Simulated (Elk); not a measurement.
**GaP under changes of volume**

One of the cells (20.240 Å³/atom); the others are scaled copies at fixed shape and fractional positions:

```
CELL_PARAMETERS angstrom
0.00000 2.72525 2.72525
2.72525 0.00000 2.72525
2.72525 2.72525 0.00000
ATOMIC_POSITIONS crystal
Ga 0.00000 0.00000 0.00000
P 0.75000 0.75000 0.75000
```

```yaml
Program: Elk 11.2.3 (patched build)
Functional: PBEsol
Potentials_or_basis: APW+lo converged
rgkmax: 10
k_mesh: 8 × 8 × 8
Occupations: fermi-dirac, width 0.05 eV
Spin: no spin polarisation
```

```csv
volume (Å³/atom),energy over the lowest point (meV/atom),gap on the mesh (eV)
19.026,16.95,1.38
19.431,?,?
19.836,0.81,1.47
20.240,0.00,1.52
20.645,3.36,1.52
21.050,10.48,1.43
21.455,20.93,1.27
```

What does the run at 19.431 Å³/atom give?

Energy over the lowest point 6.28 meV/atom; gap on the mesh 1.43 eV.

Worked out: A Birch-Murnaghan fit of order 3 (a polynomial in V^(-2/3)) to the other rows has its minimum at 20.11 Å³/atom with B0 = V·E''(V) = 85 GPa and B' = 4.5. It gives 6.27 meV/atom at 19.431 Å³/atom, against the run's 6.28. A parabola through the other rows of the gap, of slope 3.58 eV per unit of ln V there, gives 1.46 eV, against the run's 1.43.

Energies are extrapolated to zero smearing.

Caveats: some core charge leaks from the spheres.

A mesh can miss the band edges. Spin-orbit coupling on Ga is left out.

Timing: 7 timed runs behind this (PBEsol equation of state; inputs of 2 atoms) took 2.3 to 3 min of wall time each (median 2.5 min), on 2 threads of Arm Neoverse V2. Launch command: `OMP_NUM_THREADS=2 elk`. The hosts were shared with other jobs, which can slow a run.
